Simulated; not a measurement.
## Convergence of ScCu

```xyz
2
Lattice="3.2560 0.0000 0.0000 0.0000 3.2560 0.0000 0.0000 0.0000 3.2560" Properties=species:S:1:pos:R:3 pbc="T T T"
Sc    1.6280    1.6280    1.6280
Cu    0.0000    0.0000    0.0000
```

Atom numbers follow the list: Sc1, Cu2.

The cell is COD entry 1523972, as deposited and not checked against the literature; nothing was relaxed.

The calculation used DFT, PBE, PAW with the program's default frozen-core files, scalar-relativistic.

Sampling and basis: a Γ-centred 11×11×11 k mesh, Fermi–Dirac smearing of 0.05 eV, cutoff 420 eV, no spin polarisation. One setting is then changed at a time.

```tsv
k mesh	free energy less the base's (meV/atom)	P (GPa)
11×11×11 (base)	0.0	0.18
3×3×3	182	0.41
6×6×6	6.4	0.38
8×8×8	-4.2	0.16
15×15×15	-1.0	0.19
```

Run times: 5 timed runs behind this (inputs of 2 atoms) took 2.5 to 13 s of wall time each (median 3.6 s), on one thread of AMD EPYC 7R43 (Zen 3), where recorded. Some hosts were shared, and the program was a development build.
